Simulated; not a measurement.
# Sn₂S₃: Quadrupolar parameters

The cell is a structure deposited in the COD, taken as it stands.

```xyz
20
Lattice="8.8640 0.0000 0.0000 0.0000 3.7470 0.0000 0.0000 0.0000 14.0200" Properties=species:S:1:pos:R:3 pbc="T T T"
Sn    1.4679    0.9367   13.2938
Sn    7.3961    2.8102    0.7262
Sn    5.8999    0.9367    7.7362
Sn    2.9641    2.8102    6.2838
Sn    4.3008    2.8102   11.6422
Sn    4.5632    0.9367    2.3778
Sn    8.7328    2.8102    9.3878
Sn    0.1312    0.9367    4.6322
S     2.5360    0.9367   11.0365
S     6.3280    2.8102    2.9835
S     6.9680    0.9367    9.9935
S     1.8960    2.8102    4.0265
S     8.6770    2.8102   12.5395
S     0.1870    0.9367    1.4805
S     4.2450    2.8102    8.4905
S     4.6190    0.9367    5.5295
S     3.0084    2.8102    0.0393
S     5.8556    0.9367   13.9807
S     7.4404    2.8102    6.9707
S     1.4236    0.9367    7.0493
```

Atom numbers follow the list; atoms alike are taken as one site, whose name carries the number of the first.

The numbers come from a DFT calculation (PBE, plane waves and PAW, scalar-relativistic, 420 eV cutoff, Γ-centred 4×9×3 k-points, Fermi–Dirac smearing 0.02 eV).

C_Q = eQV_zz/h, which is 24.18 MHz for Q = 1 b and V_zz = 10²¹ V/m²; η = (V_xx − V_yy)/V_zz. Directions are in the Cartesian axes of the cell vectors above, for the atom listed; none is given where the gradient is under 0.02 or η is above 0.95.

**Question.** What field gradients does the calculation give at each kind of site?

**Answer.** 

```json
{"site": "Sn1", "first atom": "1", "first shell": "6 S at 2.50–2.61 Å", "V_zz (10²¹ V/m²)": "-4.16", "η": "0.62", "direction of V_zz (x, y, z)": "-0.53 0.00 0.85"}
{"site": "Sn5", "first atom": "5", "first shell": "3 S at 2.64–2.74 Å; also 1 S at 3.15 Å", "V_zz (10²¹ V/m²)": "-12.99", "η": "0.65", "direction of V_zz (x, y, z)": "1.00 0.00 -0.06"}
{"site": "S9", "first atom": "9", "first shell": "3 Sn at 2.50–2.64 Å", "V_zz (10²¹ V/m²)": "5.44", "η": "0.22", "direction of V_zz (x, y, z)": "0.77 0.00 -0.64"}
{"site": "S13", "first atom": "13", "first shell": "3 Sn at 2.55–2.61 Å; also 1 Sn at 3.15 Å", "V_zz (10²¹ V/m²)": "-4.54", "η": "0.50", "direction of V_zz (x, y, z)": "0.63 0.00 0.78"}
{"site": "S17", "first atom": "17", "first shell": "3 Sn at 2.54–2.74 Å", "V_zz (10²¹ V/m²)": "5.49", "η": "0.97", "direction of V_zz (x, y, z)": "–"}
```

At Sn5 V_zz stands upright on the plane through its three neighbours (within 7°).

The largest force is 0.4 eV/Å, so the atoms aren't at the calculated equilibrium and relaxing them would move these values. Without spin–orbit coupling (the program notes it for Sn) the gradients can shift by some per cent, and by up to a factor of two, as the program warns. Where η is near 1 the sign of V_zz means little.

Hardware: 4 threads of Arm Neoverse V1 (aarch64; 8 cores open to the job, memory cap 8.0 GiB, no GPU), a shared host with a load of 0.6 a core. Wall time 43 s, CPU time 2.8 min, peak memory 2 GiB.
